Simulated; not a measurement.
# Gd: the effect of target pressure

Gd:

```
Gd
1.0
    -2.02500    2.02500    2.02500
     2.02500   -2.02500    2.02500
     2.02500    2.02500   -2.02500
Gd
1
Direct
  0.00000 0.00000 0.00000
```

This isn't the form of Gd at room conditions, which is hcp.

Alike in all runs:

- Program: an electronic-structure code
- Task: relaxation of cell and atoms
- Functional: r2SCAN
- Potentials or basis: built-in PAW
- Cutoff: 500 eV (not typed: the program's choice for these potentials)
- k mesh: 9 × 9 × 9
- Occupations: fermi-dirac, width 0.05 eV
- Spin: collinear spin, ferromagnetic start
- Starting moments: [7.0] μB

Each run relaxes the cell or the atoms first.

| target pressure | relaxed volume (Å³/atom) | moment (μB) |
| --- | --- | --- |
| 0 GPa | 33.59 | 8.01 |
| 2 GPa | ? | ? |
| 5 GPa | 29.64 | 7.97 |
| 10 GPa | 27.03 | 7.93 |
| 20 GPa | 23.60 | 7.86 |
| 30 GPa | 21.20 | 7.80 |

Problem. What does the run with target pressure 2 GPa give?

Solution. Relaxed volume 31.76 Å³/atom; moment 7.98 μB.

Worked out: In Murnaghan's law V^(-B') rises as a straight line in P. The other rows fit best with B' = 2.5, V0 = 33.56 Å³/atom and B0 = 35 GPa, which gives 31.82 Å³/atom at 2 GPa, against the run's 31.76. A straight line through the other rows of the moment, of slope -0.007 μB per GPa, gives 7.99 μB, against the run's 7.98.

Caveats: the magnetic or orbital state may not be the lowest; the plane-wave basis is chosen anew once the cell has moved, so the energies of steps on either side of that aren't comparable; the PAW data sets come from PBE, with cores solved anew for the run's functional, which leaves a small shift of forces and pressure; the volume moved by over 15 % (some runs).

Runs at the PBE level aren't shown here.

Run times: 6 timed runs behind this (r2SCAN cell relaxation) took 18 to 36 s of wall time each (median 24 s), on 2 threads of Intel Xeon Platinum 8259CL (Skylake/Cascade Lake). Launch command: `dft run input.yaml --threads 2 --pin off --max-ram 5632MiB --backend cpu --events-out ev --progress --plain --runs-dir out`. The hosts were shared with other jobs. The program was a development build.
